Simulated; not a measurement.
The system is TiNi.

```
Ni Ti
1.0
     2.98807    0.00000    0.00000
     0.00000    2.98807    0.00000
     0.00000    0.00000    2.98807
Ni Ti
1 1
Direct
  0.00000 0.00000 0.00000
  0.50000 0.50000 0.50000
```

The cell comes from a database or a generator and needn't be the stable form of this composition.

Base run:

- Program: an electronic-structure code
- Functional: BLYP
- Potentials or basis: built-in PAW
- Cutoff: 420 eV
- Density cutoff: 1680 eV
- k mesh: 9 × 9 × 9
- Occupations: fermi-dirac, width 0.05 eV
- Spin: collinear spin, ferromagnetic start
- Starting moments: [1.0, 1.0] μB

Its results: band gap on the k mesh none (metal or under the smearing width); pressure 9.3 GPa; net moment 0.00 μB per cell.

Question: The run is repeated on the same cell with these changes: functional from BLYP to PBEsol. What comes out?

Answer: Band gap on the k mesh none (metal or under the smearing width); pressure -3.1 GPa; net moment 0.00 μB per cell.

PBEsol binds more tightly than BLYP, so the same cell stands under less pressure.

Caveats: the PAW data sets come from PBE, with cores solved anew for the run's functional, which leaves a small shift of forces and pressure; the potentials were made for another functional, which shifts forces and pressure (some runs).

Not every run made on this cell is shown here.

Wall times with 2 atoms in the input: PBEsol band structure, 1.6 s on 2 threads of AMD EPYC 9R45 (Zen 5); BLYP band structure, 4.2 s on 2 threads of Intel Xeon Platinum 8488C (Sapphire Rapids). Each time covers all that its run computed. The hosts were shared with other jobs. The program was a development build.
